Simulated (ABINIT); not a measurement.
The system is YN.

```
Y N
1.0
     0.00000    2.43850    2.43850
     2.43850    0.00000    2.43850
     2.43850    2.43850    0.00000
Y N
1 1
Cartesian
  0.0000 0.0000 0.0000
  2.4385 2.4385 2.4385
```

Base run:

```yaml
Program: ABINIT 10.8.3 (patched build)
Functional: PBE
Potentials_or_basis: PseudoDojo NC SR PBE v0.4.1 standard
Cutoff: 952 eV
k_mesh: 6 × 6 × 6
Occupations: fixed
Spin: no spin polarisation
```

Its results: band gap on the k mesh 0.16 eV, indirect (least direct gap 0.55 eV); pressure 2.6 GPa.

Question: The run is repeated on the same cell with these changes: functional from PBE to PBE0. What comes out?

Answer: Band gap on the k mesh 1.74 eV, indirect (least direct gap 2.20 eV); pressure 0.2 GPa.

PBE0 gives the wider gap, since exact exchange removes part of the self-interaction.

Caveats: the potentials were made for another functional, which shifts forces and pressure (some runs).

A k mesh can miss the band edges.

Wall-clock times with 2 atoms in the input: PBE single point, 3 s; PBE0 single point, 25 min. They ran on 8 MPI ranks of Arm Neoverse V2. Launch command: `mpirun --bind-to none -np 8 abinit run.abi > log 2>&1`. The times give a sense of scale, and aren't a controlled comparison. The hosts were shared with other jobs.
